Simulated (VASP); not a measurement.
Here is a VASP 6.6.1 calculation.

The input INCAR:

```
ALGO = Normal
EDIFF = 1E-6
EDIFFG = -0.04
ENCUT = 600
GGA = PE
IBRION = 2
ISIF = 3
ISMEAR = 0
IVDW = 12
LASPH = True
LCHARG = False
LREAL = False
LWAVE = False
NELM = 100
NSW = 90
PREC = Accurate
SIGMA = 0.1
```

Contents of KPOINTS:

```
k-points
0
Gamma
  6 6 6
```

POSCAR

```
HfBe2
1.0
    3.7795014400      0.0000000000      0.0000000000
   -1.8897507200      3.2731442500      0.0000000000
    0.0000000000      0.0000000000      3.1699581100
Hf Be
1 2
Direct
    0.0000000000      0.0000000000      0.0000000000
    0.3333333400      0.6666666900      0.5000000000
    0.6666666900      0.3333333400      0.5000000000
```

Potentials or basis: VASP PAW PBE potentials, release 64 (Hf_pv, Be).

The run is started by

```console
$ cat potpaw_PBE.64/Hf_pv/POTCAR potpaw_PBE.64/Be/POTCAR > POTCAR
$ mpirun -np 1 vasp_std > vasp.out
```

Task: What does it give for the band gap on the k mesh?

Result: None (metal or under the smearing width).

Task: Estimate the relaxed cell.

Result: a = 3.742 Å, b = 3.742 Å, c = 3.127 Å, α = 90.00°, β = 90.00°, γ = 120.00°.

Task: Predict the space group after relaxing (to 0.05 Å).

Result: P6/mmm (No. 191).

Task: Predict the dispersion energy per atom.

Result: -0.380 eV.

Step by step:
```csv
step,energy change (eV),largest force (eV/Å),pressure (GPa),volume (Å³)
1,0.0000,0.0000,-4.25,39.22
2,-0.0132,0.0000,2.50,37.28
3,-0.0181,0.0000,0.06,37.92
```

Caveat: pairwise dispersion overbinds metals, which lowers pressure and volume. Spin-orbit coupling is left out, which matters for the levels of Hf.

Timing: the PBE+D3(BJ) cell relaxation behind this (3 atoms in its input) needed 30 s on one MPI rank of Intel Xeon Platinum 8488C (Sapphire Rapids). The host was shared with other jobs.
